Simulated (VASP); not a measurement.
# Al2O3 (R-3) in VASP: a series of runs

One crystal, Al2O3, is run at these levels: PBEsol; tasks: density of states, electric field gradients.

All numbers are computed with VASP 6.6.1; they aren't measurements. Logs are shortened: lines on timing, memory, paths and dates and some standing lists are left out, and cuts for length are marked.

### 1 The structure

It takes space group R-3 (No. 148, trigonal). Conventional cell: a = 4.798 Å, b = 4.798 Å, c = 13.388 Å, α = 90.00°, β = 90.00°, γ = 120.00°. Al (site symmetry 3) has 6 O at 1.83 to 2.00 Å as nearest neighbours. Al (site symmetry -3) has 6 O at 1.92 Å as nearest neighbours. Around Al (site symmetry -3) lie 6 O at 1.91 Å. Around O (site symmetry 1) lie 4 Al at 1.83 to 2.00 Å.

Measurements of this composition are mostly on another form, of space group No. 167.

### 2 Density of states, PBEsol

POSCAR

```
Al2O3
1.0
    2.3988000139      1.3849478338      4.4627087000
   -2.3988000139      1.3849478338      4.4627087000
    0.0000000000     -2.7698956675      4.4627087000
Al O
4 6
Direct
    0.6931981500      0.6931981500      0.6931981500
    0.3068018500      0.3068018500      0.3068018500
    0.5000000000      0.5000000000      0.5000000000
    0.0000000000      0.0000000000      0.0000000000
    0.1079725200      0.3960377100      0.7203614700
    0.2796385300      0.8920274800      0.6039622900
    0.6039622900      0.2796385300      0.8920274800
    0.3960377100      0.7203614700      0.1079725200
    0.7203614700      0.1079725200      0.3960377100
    0.8920274800      0.6039622900      0.2796385300
```

INCAR.step1

```
ALGO     = Normal         # electronic algorithm
EDIFF    = 1E-7           # SCF threshold, eV
ENCUT    = 520            # plane-wave cutoff, eV
GGA      = PS             # functional
ISIF     = 2              # what is computed and relaxed
ISMEAR   = 0              # smearing method
LASPH    = True           # aspherical terms in the spheres
LCHARG   = True           # write CHGCAR
LREAL    = False          # projectors in reciprocal space
LWAVE    = False          # write WAVECAR
NELM     = 100            # most SCF steps
PREC     = Accurate       # precision mode
SIGMA    = 0.02           # smearing width, eV
```

KPOINTS.step1

```
k-points
0
Gamma
  5 5 5
```

INCAR.step2

```
ALGO     = Normal         # electronic algorithm
EDIFF    = 1E-7           # SCF threshold, eV
ENCUT    = 520            # plane-wave cutoff, eV
GGA      = PS             # functional
ICHARG   = 11             # starting density
ISIF     = 2              # what is computed and relaxed
ISMEAR   = -5             # smearing method
LASPH    = True           # aspherical terms in the spheres
LCHARG   = False          # write CHGCAR
LORBIT   = 11             # projections on sites
LREAL    = False          # projectors in reciprocal space
LWAVE    = False          # write WAVECAR
NEDOS    = 2001           # points of the DOS
NELM     = 100            # most SCF steps
PREC     = Accurate       # precision mode
SIGMA    = 0.02           # smearing width, eV
```

KPOINTS.step2

```
k-points
0
Gamma
  8 8 8
```

Potentials or basis: VASP PAW PBE potentials, release 64 (Al, O).

Run with:

```sh
cat potpaw_PBE.64/Al/POTCAR potpaw_PBE.64/O/POTCAR > POTCAR
cp INCAR.step1 INCAR
cp KPOINTS.step1 KPOINTS
mpirun -np 1 vasp_std > vasp.out
cp INCAR.step2 INCAR
cp KPOINTS.step2 KPOINTS
mpirun -np 1 vasp_std > vasp.out
```

OUTCAR:

```text
EDIFF = 1E-7
   ENCUT = 520
   GGA = PS
   ICHARG = 11
   ISIF = 2
   ISMEAR = -5
   LASPH = True
   LORBIT = 11
   LREAL = False
   NELM = 100
   PREC = Accurate

 ion  position               nearest neighbor table
   1  0.693  0.693  0.693-   5 1.83   8 1.83   9 1.83  10 2.00   6 2.00   7 2.00   3 2.59   4 2.79
                             4 2.79   4 2.79   2 2.86   2 2.86   2 2.86   3 3.35   3 3.35   3 3.35
   2  0.307  0.307  0.307-  10 1.83   7 1.83   6 1.83   5 2.00   9 2.00   8 2.00   3 2.59   4 2.79
                             4 2.79   4 2.79   1 2.86   1 2.86   1 2.86   3 3.35   3 3.35   3 3.35
   3  0.500  0.500  0.500-   7 1.92   8 1.92   6 1.92   9 1.92   5 1.92  10 1.92   1 2.59   2 2.59
                             2 3.35   1 3.35   2 3.35   2 3.35   1 3.35   1 3.35
   4  0.000  0.000  0.000-   7 1.91   8 1.91   6 1.91   9 1.91   5 1.91  10 1.91   1 2.79   1 2.79
                             2 2.79   2 2.79   1 2.79   2 2.79
   5  0.108  0.396  0.720-   1 1.83   4 1.91   3 1.92   2 2.00
   6  0.280  0.892  0.604-   2 1.83   4 1.91   3 1.92   1 2.00
   7  0.604  0.280  0.892-   2 1.83   4 1.91   3 1.92   1 2.00
   8  0.396  0.720  0.108-   1 1.83   4 1.91   3 1.92   2 2.00
   9  0.720  0.108  0.396-   1 1.83   4 1.91   3 1.92   2 2.00
  10  0.892  0.604  0.280-   2 1.83   4 1.91   3 1.92   1 2.00

  LATTYP: Found a trigonal (rhomboedric) cell.
 ALAT       =     5.2524366679
 COS(alpha) =     0.5828459811

  Lattice vectors:

 A1 = (   2.3988000139,   1.3849478338,   4.4627087000)
 A2 = (  -2.3988000139,   1.3849478338,   4.4627087000)
 A3 = (   0.0000000000,  -2.7698956675,   4.4627087000)

Analysis of symmetry for initial positions (statically):
=====================================================================
 Subroutine PRICEL returns:
 Original cell was already a primitive cell.

 Routine SETGRP: Setting up the symmetry group for a
 trigonal (rhombohedral) supercell.

 Subroutine GETGRP returns: Found  6 space group operations
 (whereof  6 operations were pure point group operations)
 out of a pool of 12 trial point group operations.

The static configuration has the point symmetry S_6 .

Analysis of symmetry for dynamics (positions and initial velocities):
=====================================================================
 Subroutine PRICEL returns:
 Original cell was already a primitive cell.

 Routine SETGRP: Setting up the symmetry group for a
 trigonal (rhombohedral) supercell.

[... 145 lines left out ...]
  Thomas-Fermi vector in A             =   2.461701
   LORBIT       =     11    0 simple, 1 ext, 2 COOP (PROOUT), +10 PAW based schemes
   GGA     = PS    functional components
   LHFCALC =     F    Hartree Fock is set to
   AEXX    =    0.0000 exact exchange contribution
   IVDW    =     0    specifies the selected vdW correction
   LEPSILON=     F    determine dielectric tensor
   LRPA    =     F    only Hartree local field effects (RPA)
 non-spin polarized calculation
 Fermi weights with tetrahedron method with Bloechl corrections
  energy-cutoff  :      520.00
  volume of cell :       88.96
 maximum number of plane-waves:      2422

 number of electron      47.9999997 magnetization

 Free energy of the ion-electron system (eV)
  ---------------------------------------------------
  ext. energy  EPLUGINS =         0.00000000
  ---------------------------------------------------
  free energy    TOTEN  =       -77.91275995 eV

  energy without entropy =      -77.91275995  energy(sigma->0) =      -77.91275995

 E-fermi :   5.3440     XC(G=0): -11.5933

 val. band max:        5.3425829576   @ k =  -0.1250   0.1250   0.0000
 cond. band min:      11.3097304997   @ k =   0.0000   0.0000   0.0000
 fundamental gap:      5.9671475421
 Fermi energy:         5.3440355225

 k-point     1 :       0.0000    0.0000    0.0000
  band No.  band energies     occupation
      1     -13.8512      2.00000
      2     -11.4133      2.00000
      3     -11.0629      2.00000
      4     -11.0629      2.00000
      5     -11.0498      2.00000
      6     -11.0498      2.00000
[... 781 lines left out ...]
     29      15.6738      0.00000
     30      16.3100      0.00000

 [... further k-points ...]

------------------------ aborting loop because EDIFF is reached ----------------------------------------

  FORCE on cell =-STRESS in cart. coord.  units (eV):
  Direction    XX          YY          ZZ          XY          YZ          ZX
  --------------------------------------------------------------------------------------
  -------------------------------------------------------------------------------------
  Total        1.6582505      1.6582505      1.5866426      0.0000000      0.0000000     -0.0000000
  in kB       29.8664409     29.8664409     28.5767236      0.0000004      0.0000000     -0.0000000
  external PRESSURE =      29.4365351 kB  Pullay stress =       0.0000000 kB

 VOLUME and BASIS-vectors are now :
 -----------------------------------------------------------------------------
  energy-cutoff  :      520.00
  volume of cell :       88.96
      direct lattice vectors                 reciprocal lattice vectors
     2.398800014  1.384947834  4.462708700     0.208437551  0.120341476  0.074693052
    -2.398800014  1.384947834  4.462708700    -0.208437551  0.120341476  0.074693052
     0.000000000 -2.769895668  4.462708700     0.000000000 -0.240682952  0.074693052

 POSITION                                       TOTAL-FORCE (eV/Angst)
 -----------------------------------------------------------------------------------
      0.00000      0.00000      9.28062        -0.000000      0.000000      0.021482
      0.00000      0.00000      4.10750        -0.000000     -0.000000     -0.021482
      0.00000      0.00000      6.69406        -0.000000     -0.000000     -0.000000
      0.00000      0.00000      0.00000        -0.000000     -0.000000      0.000000
     -0.69101     -1.29730      5.46401         0.066011     -0.032601      0.138777
     -1.46900     -0.05022      7.92411         0.004773     -0.073468     -0.138777
      0.77799     -1.24708      7.92411         0.061239      0.040867     -0.138777
     -0.77799      1.24708      5.46401        -0.061239     -0.040867      0.138777
      1.46900      0.05022      5.46401        -0.004773      0.073468      0.138777
      0.69101      1.29730      7.92411        -0.066011      0.032601     -0.138777
 -----------------------------------------------------------------------------------
    total drift:                               -0.000000     -0.000000      0.000000

  FREE ENERGIE OF THE ION-ELECTRON SYSTEM (eV)
  ---------------------------------------------------
  free  energy   TOTEN  =       -77.9127599487 eV

  energy  without entropy=      -77.9127599487  energy(sigma->0) =      -77.91275995

 total charge

# of ion       s       p       d       tot
------------------------------------------
    1        0.328   0.426   0.000   0.754
    2        0.328   0.426   0.000   0.754
    3        0.300   0.386   0.000   0.686
    4        0.310   0.405   0.000   0.715
    5        1.545   3.619   0.000   5.164
    6        1.545   3.619   0.000   5.164
    7        1.545   3.619   0.000   5.164
    8        1.545   3.619   0.000   5.164
    9        1.545   3.619   0.000   5.164
   10        1.545   3.619   0.000   5.164
--------------------------------------------------
tot         10.534  23.357   0.000  33.890
```

OUTCAR.step1:

```text
EDIFF = 1E-7
   ENCUT = 520
   GGA = PS
   ISIF = 2
[... 1014 lines left out ...]
      0.77799     -1.24708      7.92411         0.061501      0.040701     -0.138646
     -0.77799      1.24708      5.46401        -0.061501     -0.040701      0.138646
      1.46900      0.05022      5.46401        -0.004497      0.073612      0.138646
      0.69101      1.29730      7.92411        -0.065999      0.032911     -0.138646
 -----------------------------------------------------------------------------------
    total drift:                               -0.000000      0.000000     -0.000000

  FREE ENERGIE OF THE ION-ELECTRON SYSTEM (eV)
  ---------------------------------------------------
  free  energy   TOTEN  =       -77.9127655931 eV

  energy  without entropy=      -77.9127655931  energy(sigma->0) =      -77.91276559
```

Run time: 2.1 min. Hardware: 1 thread of Intel Xeon 6975P-C (Granite Rapids), shared host; peak memory 0.33 GiB.

What came out:

```
Valence electrons inside the program's atomic spheres : Al 0.75, 0.69, 0.71; O 5.16
```

States per cell in windows of 1 eV (zero at the valence-band top; states under -8 eV left out):
```
from (eV)  total  O5_p  O10_p  O6_p  O9_p  O7_p  O8_p
     -8.0   0.00  0.00   0.00  0.00  0.00  0.00  0.00
     -7.0   1.98  0.15   0.15  0.15  0.15  0.15  0.15
     -6.0   3.85  0.30   0.30  0.30  0.30  0.30  0.30
     -5.0   4.99  0.41   0.41  0.41  0.41  0.41  0.41
     -4.0   3.34  0.30   0.30  0.30  0.30  0.30  0.30
     -3.0   5.97  0.60   0.60  0.60  0.60  0.60  0.60
     -2.0   7.74  0.87   0.87  0.87  0.87  0.87  0.87
     -1.0   8.07  0.97   0.97  0.97  0.97  0.97  0.97
      0.0   0.00  0.00   0.00  0.00  0.00  0.00  0.00
      1.0   0.00  0.00   0.00  0.00  0.00  0.00  0.00
      2.0   0.00  0.00   0.00  0.00  0.00  0.00  0.00
      3.0   0.00  0.00   0.00  0.00  0.00  0.00  0.00
      4.0   0.00  0.00   0.00  0.00  0.00  0.00  0.00
      5.0   0.00  0.00   0.00  0.00  0.00  0.00  0.00
      6.0   0.13  0.00   0.00  0.00  0.00  0.00  0.00
      7.0   0.40  0.01   0.01  0.01  0.01  0.01  0.01
```

Caveat: the PAW data sets were made with another functional, which shifts forces and pressure a little.

### 3 Electric field gradients, PBEsol

INCAR

```
ALGO = Normal ; EDIFF = 1E-8
ENCUT = 520 ; GGA = PS
ISIF = 2 ; ISMEAR = 0
LASPH = T ; LCHARG = F
LEFG = T ; LREAL = F
LWAVE = F ; NELM = 60
PREC = Accurate ; SIGMA = 0.02
```

KPOINTS

```
k-points
0
Gamma
  5 5 5
```

POSCAR is that of step 2.

Potentials or basis: VASP PAW PBE potentials, release 64 (Al, O).

Run with:

```sh
cat potpaw_PBE.64/Al/POTCAR potpaw_PBE.64/O/POTCAR > POTCAR
mpirun -np 1 vasp_std > vasp.out
```

OUTCAR:

```text
EDIFF = 1E-8
   ENCUT = 520
   GGA = PS
   ISIF = 2
   ISMEAR = 0
   LASPH = T
   LREAL = F
   NELM = 60
   PREC = Accurate

 ion  position               nearest neighbor table
   1  0.693  0.693  0.693-   5 1.83   8 1.83   9 1.83  10 2.00   6 2.00   7 2.00   3 2.59   4 2.79
                             4 2.79   4 2.79   2 2.86   2 2.86   2 2.86   3 3.35   3 3.35   3 3.35
   2  0.307  0.307  0.307-  10 1.83   7 1.83   6 1.83   5 2.00   9 2.00   8 2.00   3 2.59   4 2.79
                             4 2.79   4 2.79   1 2.86   1 2.86   1 2.86   3 3.35   3 3.35   3 3.35
   3  0.500  0.500  0.500-   7 1.92   8 1.92   6 1.92   9 1.92   5 1.92  10 1.92   1 2.59   2 2.59
                             2 3.35   1 3.35   2 3.35   2 3.35   1 3.35   1 3.35
   4  0.000  0.000  0.000-   7 1.91   8 1.91   6 1.91   9 1.91   5 1.91  10 1.91   1 2.79   1 2.79
                             2 2.79   2 2.79   1 2.79   2 2.79
   5  0.108  0.396  0.720-   1 1.83   4 1.91   3 1.92   2 2.00
   6  0.280  0.892  0.604-   2 1.83   4 1.91   3 1.92   1 2.00
   7  0.604  0.280  0.892-   2 1.83   4 1.91   3 1.92   1 2.00
   8  0.396  0.720  0.108-   1 1.83   4 1.91   3 1.92   2 2.00
[... 1029 lines left out ...]
   1     -10.594   -10.594    21.188       0.000
   2     -10.594   -10.594    21.188       0.000
   3       6.763     6.763   -13.527       0.000
   4      -4.478    -4.478     8.957       0.000
   5      24.280     2.801   -27.081       0.793
   6      24.280     2.801   -27.081       0.793
   7      24.280     2.801   -27.081       0.793
   8      24.280     2.801   -27.081       0.793
   9      24.280     2.801   -27.081       0.793
  10      24.280     2.801   -27.081       0.793
----------------------------------------------------------------------

           NMR quadrupolar parameters

 Cq : quadrupolar parameter    Cq=e*Q*V_zz/h
 eta: asymmetry parameters     (V_yy - V_xx)/ V_zz
 Q  : nuclear electric quadrupole moment in mb (millibarn)
----------------------------------------------------------------------
 ion       Cq(MHz)       eta       Q (mb)
----------------------------------------------------------------------
   1       0.051       0.000       1.000
   2       0.051       0.000       1.000
   3      -0.033       0.000       1.000
   4       0.022       0.000       1.000
   5      -0.065       0.793       1.000
   6      -0.065       0.793       1.000
   7      -0.065       0.793       1.000
   8      -0.065       0.793       1.000
   9      -0.065       0.793       1.000
  10      -0.065       0.793       1.000
----------------------------------------------------------------------
```

OSZICAR:

```text
N       E                     dE             d eps       ncg     rms          rms(c)
DAV:   1     0.255678250698E+03    0.25568E+03   -0.25450E+04  1404   0.150E+03
DAV:   2    -0.712358741428E+02   -0.32691E+03   -0.31878E+03  1774   0.319E+02
DAV:   3    -0.851767449501E+02   -0.13941E+02   -0.13905E+02  1656   0.725E+01
DAV:   4    -0.853176305378E+02   -0.14089E+00   -0.14067E+00  1656   0.816E+00
DAV:   5    -0.853199424902E+02   -0.23120E-02   -0.23115E-02  1602   0.105E+00    0.165E+01
DAV:   6    -0.780459848969E+02    0.72740E+01   -0.30903E+01  1632   0.306E+01    0.609E+00
DAV:   7    -0.779501772530E+02    0.95808E-01   -0.65885E-01  1664   0.458E+00    0.318E+00
DAV:   8    -0.779101503535E+02    0.40027E-01   -0.93190E-02  1632   0.247E+00    0.625E-01
DAV:   9    -0.779123280130E+02   -0.21777E-02   -0.15033E-02  1656   0.789E-01    0.325E-01
DAV:  10    -0.779126893585E+02   -0.36135E-03   -0.80655E-04  1656   0.200E-01    0.145E-01
DAV:  11    -0.779127511303E+02   -0.61772E-04   -0.35153E-04  1656   0.115E-01    0.564E-02
DAV:  12    -0.779127667464E+02   -0.15616E-04   -0.35411E-05  1638   0.375E-02    0.106E-02
DAV:  13    -0.779127656152E+02    0.11312E-05   -0.57298E-06  1656   0.144E-02    0.130E-03
DAV:  14    -0.779127655940E+02    0.21194E-07   -0.26492E-07  1638   0.348E-03    0.591E-04
DAV:  15    -0.779127656213E+02   -0.27262E-07   -0.90822E-09  1104   0.707E-04    0.269E-04
DAV:  16    -0.779127656304E+02   -0.90754E-08   -0.14075E-09  1086   0.266E-04
   1 F= -.77912766E+02 E0= -.77912766E+02  d E =-.671292E-16
```

stdout:

```text
POSCAR found type information on POSCAR AlO
 POSCAR found :  2 types and      10 ions
 scaLAPACK will be used
 -----------------------------------------------------------------------------
|                                                                             |
|                                                                             |
|     You enforced a specific xc type in the INCAR file but a different       |
|     I HOPE YOU KNOW WHAT YOU ARE DOING!                                     |
|                                                                             |
 -----------------------------------------------------------------------------

 LDA part: xc-table for (Slater+PW92), standard interpolation
 POSCAR, INCAR and KPOINTS ok, starting setup
 FFT: planning ... GRIDC
 FFT: planning ... GRID_SOFT
 FFT: planning ... GRID
 WAVECAR not read
 entering main loop
ion   1

ion   2

ion   3
[... 64 lines left out ...]
     0.0000293    -8.6404570   -19.5655610     5.7008442     1.5992044    -0.1809286
     0.0000403    -8.6404555   -19.5655575     5.7008432     1.5992042    -0.1809285
     0.0000555    -8.6404529   -19.5655515     5.7008414     1.5992040    -0.1809284
     0.0000765    -8.6404485   -19.5655414     5.7008385     1.5992035    -0.1809283
```

Wall time 44 s (1 thread of Intel Xeon 6975P-C (Granite Rapids), shared host); peak memory 0.24 GiB.

What came out:

| Property | Result |
| --- | --- |
| Free energy | -77.9128 eV |
| Pressure | 2.9 GPa |
| Largest force | 0.157 eV/Å |
| Band gap on the k mesh | 5.97 eV, indirect (least direct gap 5.99 eV) |

Forces on the atoms (eV/Å):
```
Al   0.000  0.000  0.022
Al   0.000  0.000 -0.022
Al   0.000  0.000  0.000
Al   0.000  0.000  0.000
O    0.066 -0.033  0.139
O    0.004 -0.074 -0.139
O    0.061  0.041 -0.139
O   -0.061 -0.041  0.139
O   -0.004  0.074  0.139
O   -0.066  0.033 -0.139
```

Levels at points of the mesh, in eV from the valence-band top:
| k point | band 22 | band 23 | band 24 | band 25 | band 26 | band 27 |
| --- | --- | --- | --- | --- | --- | --- |
| (0.00, 0.00, 0.00) | -0.05 | -0.02 | -0.02 | 5.97 | 8.87 | 10.81 |

Electric field gradients, principal values (V/Å²):
| atom | Vxx | Vyy | Vzz |
| --- | --- | --- | --- |
| 1 Al | -10.594 | -10.594 | 21.188 |
| 2 Al | -10.594 | -10.594 | 21.188 |
| 3 Al | 6.763 | 6.763 | -13.527 |
| 4 Al | -4.478 | -4.478 | 8.957 |
| 5 O | 2.801 | 24.280 | -27.081 |
| 6 O | 2.801 | 24.280 | -27.081 |
| 7 O | 2.801 | 24.280 | -27.081 |
| 8 O | 2.801 | 24.280 | -27.081 |
| 9 O | 2.801 | 24.280 | -27.081 |
| 10 O | 2.801 | 24.280 | -27.081 |

Caveat: the PAW data sets were made with another functional, which shifts forces and pressure a little; an odd mesh through Γ misses points on the zone boundary, where band edges often lie.
